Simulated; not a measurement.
HfCo: zone-centre modes under pressure

HfCo, Pm-3m, a = 3.111 Å. The structure is a COD entry; whether it is the stable form wasn't checked. The program: PBEsol, PAW, 420 eV, Γ-centred 14×14×14 mesh on 2 atoms, Fermi-Dirac smearing 0.15 eV; no spin polarisation. Cell and atoms are relaxed at each pressure with the symmetry kept; optical modes at Γ by linear response, in cm⁻¹, the highest.

```tsv
P (GPa)	V (Å³/atom)	ω1
0	15.060	170.9
8	14.450	188.3
25	13.459	?
```

Get the mode's Grüneisen parameter γ = −d ln ω/d ln V from the other rows and predict the missing frequency.

ln(V/V0) = 0.0000, -0.0413, -0.1124; a line through ln(ω/ω0) of the 2 known rows gives ω1: γ = 2.348, predicted 222.5, computed 218.4. The miss is 1.9 %: γ isn't constant over this range. In a metal these frequencies hang on the mesh and smearing.

Spin polarisation was left out, and a magnetic state may lie lower. Spin–orbit coupling is left out, which can shift energies with elements as heavy as these.

Timing: 3 timed runs behind this (PBEsol phonon) took 61 to 87 s of wall time each, on one thread of Arm Neoverse V1 or Arm Neoverse V2. The hosts were shared, and the program was a development build.
